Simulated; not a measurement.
NaLiGa2Si4O12: which input changes reach the field gradients?

Cell: a computed structure from the Materials Project (it need not be an observed phase), atoms as given.

Space group C2 (No. 5); a = 9.7029, b = 8.7397, c = 5.3419 Å, β = 109.24°.

| site | Wyckoff | site symmetry | x | y | z |
| --- | --- | --- | --- | --- | --- |
| Na | 2a | 2 | 0.5000 | 0.2060 | 0.0000 |
| Li | 2b | 2 | 0.5000 | 0.7773 | 0.5000 |
| Ga3 | 2b | 2 | 0.5000 | 0.4020 | 0.5000 |
| Ga4 | 2a | 2 | 0.5000 | 0.6011 | 0.0000 |
| Si5 | 4c | 1 | 0.2928 | 0.0907 | 0.4952 |
| Si7 | 4c | 1 | 0.7059 | 0.9094 | 0.0024 |
| O9 | 4c | 1 | 0.1122 | 0.0849 | 0.3899 |
| O11 | 4c | 1 | 0.8859 | 0.9222 | 0.1115 |
| O13 | 4c | 1 | 0.3551 | 0.0023 | 0.2827 |
| O15 | 4c | 1 | 0.6462 | 0.9953 | 0.2214 |
| O17 | 4c | 1 | 0.3599 | 0.2603 | 0.5545 |
| O19 | 4c | 1 | 0.6350 | 0.7417 | 0.9269 |

One atom of each set is listed; the run and its k-mesh use a cell of 20 atoms with edges of 6.53, 6.53, 5.34 Å.

Reference run. The numbers come from a DFT calculation (PBE, plane waves and PAW, scalar-relativistic, 420 eV cutoff, Γ-centred 4×4×4 k-points, Fermi–Dirac smearing 0.02 eV).

It gives V_zz (10²¹ V/m²) O15 9.23 (η 0.13), Si7 -2.99 (η 0.29), Na 1.41 (η 0.06), among others. Each of these runs changes the input as listed (caps on SCF iterations aside):

A. kpoints.mp_grid.shift: not typed → [0.5, 0.5, 0.5]; accuracy: not typed → low
B. kpoints.mp_grid.grid: [4, 4, 4] → [2, 2, 2]; basis.ecutwfc: not typed → 40.4 Ry

Question: Which of these changes matter for the gradients?

Answer: 

```csv
run,O15 V_zz (η),Si7 V_zz (η),Na V_zz (η),"largest change of a gradient tensor, all atoms",note
A,9.23 (0.13),-2.99 (0.29),1.41 (0.06),0.00,converged
B,9.22 (0.14),-2.99 (0.31),1.42 (0.06),0.10,converged; mesh coarser than the reference's
```

Run B moves them most, on O15 (V_zz from 9.23 to 9.22); against its own size the tensor moves most on Si5 among sites above 0.3 (by 0.04, V_zz from -2.52 to -2.52).

Run B changes kpoints.mp_grid.grid, basis.ecutwfc together, so the table can't tell their shares apart.

On the reference run: With these PAW files V_zz is typically within 2 to 3 % of all-electron values, but misses above 10 % occur on Li.

Cost: 3 timed runs behind this (inputs of 20 atoms) needed 20 to 73 s of wall time each, on one thread of Arm Neoverse V1. Launch command: `dft run input.yaml --threads 1 --pin off --max-ram 2560MiB --backend cpu --events-out ev --progress --plain --runs-dir out`. The hosts were shared with other jobs. The program was a development build.
